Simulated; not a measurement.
# KAsF₆, space group R-3: a Berry-phase polarisation

Computed with an electronic-structure code, Python API.

Typed at the interpreter:
```pycon
>>> import warnings
>>> import dft as az
>>> import numpy as np
>>> warnings.simplefilter("ignore", az.DeckWarning)
>>> lattice = az.Lattice.of(
...     (3.674, 2.121185, 2.424667),
...     (-3.674, 2.121185, 2.424667),
...     (0.0, -4.24237, 2.424667),
... )
>>> sites = [
...     ("K", (0.5, 0.5, 0.5)),
...     ("As", (0.0, 0.0, 0.0)),
...     ("F", (0.2673, 0.225397, 0.9216)),
...     ("F", (0.9216, 0.2673, 0.225397)),
...     ("F", (0.225397, 0.9216, 0.2673)),
...     ("F", (0.7327, 0.774603, 0.0784)),
...     ("F", (0.0784, 0.7327, 0.774603)),
...     ("F", (0.774603, 0.0784, 0.7327)),
... ]
>>> structure = az.Crystal(lattice=lattice)
>>> for symbol, position in sites:
...     structure = structure.atom(symbol, position)
...
>>> def solve(structure):
...     return (
...         structure.calculation()
...         .scf(tolerance=1e-09)
...         .kpoints(6, 6, 6, center="gamma")
...         .functional("pbesol")
...         .occupations("fixed")
...         .polarization()
...         .run()
...         .polarization()
...     )
...
>>> vectors = np.array(structure.lattice.vectors)
>>> shifted = structure.move(2, to=np.array(structure.sites[2].position) + 0.02 * np.linalg.inv(vectors)[0])
>>> before, after = solve(structure), solve(shifted)
>>> for label, p in (("as typed", before), ("shifted", after)):
...     print(label, "reduced polarisation:", [round(axis.reduced, 4) for axis in p.axes], "modulo", p.modulus)
...
as typed reduced polarisation: [25.5, 25.5, 25.5] modulo 1
shifted reduced polarisation: [25.4982, 25.5014, 25.5001] modulo 1
>>> change = np.array([b.reduced - a.reduced for a, b in zip(before.axes, after.axes)])
>>> change -= before.modulus * np.round(change / before.modulus)
>>> dipole = change @ vectors
>>> print("dipole change (e A):", np.round(dipole, 4) + 0.0)
dipole change (e A): [-0.0117 -0.001  -0.0006]
>>> print("column of the Born charge of", structure.sites[2].symbol, "for a shift along x:", np.round(dipole / 0.02, 2) + 0.0)
column of the Born charge of F for a shift along x: [-0.59 -0.05 -0.03]
```

Caveats:
- The starting cell is as deposited in a crystallographic database; the results hold for this polymorph, which needn't be the stable one.
- Polarisation is defined up to a quantum, so only the change along a continuous path has meaning.
- The whole script took 2.2 min on 1 thread of Arm Neoverse V2 (shared host), peak memory 0.71 GiB.
